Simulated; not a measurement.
Runs of the program on ZrH. It takes space group I-4m2 (No. 119, tetragonal). Conventional cell: a = 3.288 Å, b = 3.288 Å, c = 5.009 Å, α = 90.00°, β = 90.00°, γ = 90.00°. Around Zr (site symmetry -4m2) lie 4 H at 2.07 Å. H (site symmetry -4m2) is surrounded by 4 Zr at 2.07 Å. The cell comes from a database or a generator and needn't be the stable form of this composition.

```csv
share of exact exchange,gap on the mesh (eV),pressure (GPa)
0.05,none,(a)
0.4,none,-2.5
0.15,none,-1.8
0.2,none,-1.9
0.5,none,(b)
0.25,none,-2.0
0.3,none,(c)
0.1,none,-1.6
```

Alike in all rows: task single point; level HSE06 form with a typed share of exact exchange; potentials or basis built-in PAW; no spin polarisation; cell as given; k mesh 6 × 6 × 6; cutoff (eV) 420; smearing fermi-dirac 0.05 eV; the mesh is coarse, so values aren't converged.

Problem. Fill in the values left out.

Solution. (a) -1.4; (b) -2.9; (c) -2.1.

Caveats: all runs use coarse meshes; the PAW data sets come from PBE, with cores solved anew for the run's functional, which leaves a small shift of forces and pressure; the thresholds are loose for stress.

A k mesh can miss the band edges, and the runs leave out spin-orbit coupling on Zr.

A gap of «none» marks a metal or a gap under the smearing width.

Timing: 8 timed runs behind this (inputs of 2 atoms) took 23 to 35 s of wall time each (median 32 s), on 2 threads of Intel Xeon at 2.7 GHz. Launch command: `dft run input.yaml --threads 2 --pin off --max-ram 5632MiB --backend cpu --events-out ev --progress --plain --runs-dir out`. The hosts were shared, and the program was a development build.
